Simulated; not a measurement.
CuCl, DFT, PBEsol, all-electron PAW with datasets made for the crystal, scalar-relativistic, run on 1 thread of Arm Neoverse V2 on a shared host.

The geometry is COD entry 9008865, unchecked; take it as a test cell. The listed cell was then made from it by scaling, straining or moving an atom.

Command: `dft run input.yaml --threads 1 --pin off --max-ram 6144MiB --backend cpu --events-out ev --progress --plain --runs-dir out`

```yaml
crystal:
  lattice:
    - [3.9100002906, -0.0391000029, -0.0391000029]
    - [-1.9888617411, 3.405709582, -0.0143115944]
    - [-0.0642, -0.0642, 6.42]
  atoms:
    - { symbol: Cu, position: [0.3333333333, 0.6666666667, 0.0] }
    - { symbol: Cu, position: [0.6666666667, 0.3333333333, 0.5] }
    - { symbol: Cl, position: [0.3333333333, 0.6666666667, 0.385] }
    - { symbol: Cl, position: [0.6666666667, 0.3333333333, 0.885] }
kpoints:
  mp_grid: { grid: [12, 12, 7] }
scf:
  occupations: { method: fermi_dirac, width: 0.03 }
hamiltonian:
  xc: pbesol
  pseudopotentials: { kind: all_electron, datasets: crystal }
output:
  forces: true
  stress: true
  eigenvalues: true
  efg: { contact_densities: true }
```

Task: How large is the problem that the program sets up?

Result: 506 irreducible k-points, 1021 plane waves at Γ, 22 bands.

Task: About how long does it take, and how much memory does it use?

Result: 6.2 min of wall time for 12 SCF iterations, with a peak of 3.6 GiB. Times on shared machines scatter by tens of per cent.

Task: And the same cell and mesh by PAW (frozen-core files), asked for forces, stress, eigenvalues, efg, on the same hardware?

Result: 120 s, peak memory 1.1 GiB.
